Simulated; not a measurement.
**Property card for NbP₂**

Computed with DFT r2SCAN, scalar-relativistic, plane waves, PAW.

Settings: cutoff 500 eV, Γ-centred mesh 12×12×6 on the computed 6-atom cell, Gaussian smearing of 0.10 eV; no spin polarisation.

The structure is relaxed at this level of theory with its symmetry kept. Whether it is the stable form of this composition wasn't checked.

The structure is monoclinic, space group C2/m (No. 12). Conventional cell: a = 8.872 Å, b = 3.294 Å, c = 7.558 Å, α = 90.00°, β = 119.06°, γ = 90.00°. Around Nb (site symmetry m) lie 8 P at 2.58 to 2.63 Å. P (site symmetry m) has 5 Nb at 2.61 to 2.63 Å and 3 P at 2.77 to 2.90 Å as nearest neighbours. Around P (site symmetry m) lie 1 P at 2.20 Å.

```
Volume per atom                                                   : 16.09 Å³
Formation energy from the elements' standard states (uncorrected) : -0.771 eV/atom
Generalised Kohn–Sham band gap                                    : none (metal)
Density of states at the Fermi level                              : 0.12 states/eV per cell (so small that it hangs on the mesh: a semimetal, or crossings between mesh points)
Löwdin character within 0.5 eV of the Fermi level                 : Nb 4d 55 %, P 3p 39 %
Bader charges (e)                                                 : Nb (2 in the cell) 1.45, P (2 in the cell) -0.90, P (2 in the cell) -0.55
```

Cost: 3 timed runs behind this needed 11 s to 3.1 min of wall time each, on one thread of Intel Xeon 6975P-C (Granite Rapids), where recorded. Of these: r2SCAN single point, 3.1 min. Launch command of the longest: `dft run input.yaml --threads 1 --pin off --max-ram 2560MiB --backend cpu --events-out ev --progress --plain --runs-dir out`. Some hosts were shared, and the program was a development build.
